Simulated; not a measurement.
# Straining CaC2

Theory: DFT PBE, scalar-relativistic, plane waves, PAW. Run with 420 eV cutoff, 8×8×4 k-mesh, Gaussian smearing of 0.02 eV, no spin polarisation.

Reference structure (relaxed):

```yaml
crystal:
  lattice:
    - [3.88956, 0.00000, 0.00000]
    - [0.00000, 3.88956, 0.00000]
    - [0.00000, 0.00000, 6.39157]
  atoms:
    - { symbol: Ca, position: [0.00000, 0.00000, 0.00000] }
    - { symbol: Ca, position: [0.50000, 0.50000, 0.50000] }
    - { symbol: C, position: [0.50000, 0.50000, 0.09859] }
    - { symbol: C, position: [0.00000, 0.00000, 0.40141] }
    - { symbol: C, position: [0.00000, 0.00000, 0.59859] }
    - { symbol: C, position: [0.50000, 0.50000, 0.90141] }
```

Deformation: shear that moves c along a by the strain times its height over the a-b plane, the cell held and the atoms relaxed, all within the symmetry that the strain leaves. Energies are extrapolated to zero smearing. Stress is positive in compression, on the Cartesian axes of the cell above. Gaps are Kohn–Sham gaps over the whole zone.

```
strain (%)  ΔE (meV/atom) a (Å) b (Å) c (Å)  σxx (GPa)  σyy (GPa)  σzz (GPa)  σyz (GPa)  σxz (GPa)  σxy (GPa) gap (eV)
      +0.0            0.0  3.890  3.890  6.392       0.02       0.02       0.00       0.00       0.00       0.00      1.36
      +2.0            0.0  3.890  3.890  6.393       0.04       0.02      -0.04       0.00       0.04       0.00      1.37
      +4.0           -0.1  3.890  3.890  6.397       0.09       0.03      -0.15       0.00       0.06       0.00      1.39
      +6.0              ?  3.890  3.890  6.403          ?          ?          ?          ?          ?          ?         ?
      +8.0           -0.4  3.890  3.890  6.412       0.29       0.04      -0.52       0.00       0.03       0.00      1.48
     +12.0              ?  3.890  3.890  6.437          ?          ?          ?          ?          ?          ?         ?
```

Question: Fill in the row at +6.0 %.

Answer: ΔE -0.3 meV/atom; σxx 0.18 GPa; σyy 0.03 GPa; σzz -0.30 GPa; σyz 0.00 GPa; σxz 0.06 GPa; σxy 0.00 GPa; gap 1.43 eV.

Question: Fill in the row at +12.0 %.

Answer: ΔE -0.1 meV/atom; σxx 0.58 GPa; σyy 0.07 GPa; σzz -1.11 GPa; σyz 0.00 GPa; σxz -0.19 GPa; σxy 0.00 GPa; gap 1.61 eV.

Time and hardware: 12 of the runs behind this (inputs of 6 atoms) needed 5.4 to 41 s of wall time each (median 28 s), on one thread (processor not recorded). For example: PBE single point, 5.4 s; PBE relaxation (5 runs), 34 to 41 s each. Each time covers all that its run computed. The program was a development build.
